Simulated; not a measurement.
Crystal: CaC2.

```xyz
3
Lattice="1.9444 1.1226 3.9539 -1.9444 1.1226 3.9539 0.0000 -2.2452 3.9539" Properties=species:S:1:pos:R:3 pbc="T T T"
Ca    0.0000    0.0000    0.0000
C     0.0000    0.0000    5.3032
C     0.0000    0.0000    6.5585
```

The cell comes from a database or a generator and needn't be the stable form of this composition.

Base run:

* Program: an electronic-structure code
* Functional: PBEsol
* Potentials or basis: built-in PAW
* Cutoff: 420 eV (not typed: the program's choice for these potentials)
* k mesh: 5 × 5 × 5
* Occupations: fermi-dirac, width 0.05 eV
* Spin: no spin polarisation

Its results: band gap on the k mesh 2.96 eV, indirect (least direct gap 3.84 eV); pressure -2.6 GPa; largest force 0.034 eV/Å.

Problem. After a change of settings the same cell gave: band gap on the k mesh 4.45 eV, indirect (least direct gap 5.14 eV); pressure -2.1 GPa; largest force 1.032 eV/Å. Which change was it?
A. functional from PBEsol to PBE0
B. functional from PBEsol to HSE06
C. functional from PBEsol to LDA
D. functional from PBEsol to r2SCAN0; cutoff from 420 eV (not typed: the program's choice for these potentials) to 500 eV (not typed: the program's choice for these potentials)

Solution. B.

HSE06 gives the wider gap, since exact exchange removes part of the self-interaction.

Caveats: odd divisions of the mesh miss points on the zone boundary, where band edges often lie, so the gap on the mesh can be too wide; the PAW data sets come from PBE, with cores solved anew for the run's functional, which leaves a small shift of forces and pressure; the density of states is complete only up to the lowest level of the last band computed; forces of over 1 eV/Å show positions far from the minimum, so gaps and moduli don't describe the material at rest (some runs); the thresholds are loose for stress (some runs).

Time and hardware: 6 timed runs behind this (inputs of 3 atoms) took 1.9 to 28 s of wall time each (median 12 s), on 2 threads of Arm Neoverse V1. Launch command: `dft run input.yaml --threads 2 --pin off --max-ram 5632MiB --backend cpu --events-out ev --progress --plain --runs-dir out`. The hosts were shared with other jobs. The program was a development build.
